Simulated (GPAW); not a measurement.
Runs of GPAW 26.7.0 on InPd. The structure is cubic, space group Pm-3m (No. 221). The conventional cell has a = 3.272 Å, b = 3.272 Å, c = 3.272 Å, α = 90.00°, β = 90.00°, γ = 90.00°. In (site symmetry m-3m) has 8 Pd at 2.83 Å as nearest neighbours. Around Pd (site symmetry m-3m) lie 8 In at 2.83 Å. The cell comes from a database or a generator and needn't be the stable form of this composition.

```tsv
task	level	potentials or basis	spin	cell	k mesh	band path	band points	spin axis theta (degrees)	spin axis phi (degrees)	soc after scf	gap on the mesh (eV)	pressure (GPa)	relaxed volume (Å³/atom)
band structure	RPBE	the program's PAW data sets (release 1.2.1) made for this functional, pw	off	as given	8 × 8 × 8	GXMGRX,MR	80	-	-	-	-	6.8	-
band structure	PBEsol	PAW data sets generated in the run's folder for this functional, pw	SOC, no magnetisation	as given	6 × 6 × 6	GXMGRX,MR	100	90	45	second variation	-	(a)	-
band structure	BLYP	PAW data sets generated in the run's folder for this functional, pw	off	as given	8 × 8 × 8	GXMGRX,MR	60	-	-	-	-	(b)	-
band structure	PBEsol	PAW data sets generated in the run's folder for this functional, pw	SOC, no magnetisation	as given	8 × 8 × 8	GXMGRX,MR	80	90	0	second variation	-	-3.1	-
relaxation of cell and atoms	PBEsol	PAW data sets generated in the run's folder for this functional, pw	off	relaxed	8 × 8 × 8	-	-	-	-	-	none	0.1	17.08
relaxation of cell and atoms	LDA	the program's PAW data sets (release 1.2.1) made for this functional, pw	off	relaxed	8 × 8 × 8	-	-	-	-	-	none	0.2	16.57
band structure	PBEsol	PAW data sets generated in the run's folder for this functional, pw	off	as given	8 × 8 × 8	GXMGRX,MR	80	-	-	-	-	-3.1	-
relaxation of cell and atoms	RPBE	the program's PAW data sets (release 1.2.1) made for this functional, pw	off	relaxed	8 × 8 × 8	-	-	-	-	-	none	0.0	18.52
```

Alike in all rows: cutoff (eV) 600; smearing fermi-dirac 0.05 eV.

Q: Fill in the values left out.

A: (a) -2.8; (b) 11.2.

Caveats: spin-orbit coupling is left out, which moves the levels of the heavy elements (some runs); the real-space grid changes only in steps as the cell moves (some runs); spin-orbit coupling was added after a scalar SCF, so levels and gaps hold it while energy, forces, pressure and moments don't (some runs); this program's spin-orbit splittings come out too wide for heavy elements (some runs).

A k mesh can miss the band edges, and rows without SOC leave out spin-orbit coupling on In, Pd.

A gap of «none» marks a metal or a gap under the smearing width.

Runs at the PBE level aren't shown here.

Wall-clock times with 2 atoms in the input: BLYP band structure, 70 s; RPBE band structure, 71 s; PBEsol cell relaxation, 81 s; PBEsol band structure (3 runs), 79 to 81 s each; RPBE cell relaxation, 98 s; LDA cell relaxation, 3.1 min. They ran on one thread of Arm Neoverse N1. The times give a sense of scale, and aren't a controlled comparison. The hosts were shared with other jobs.
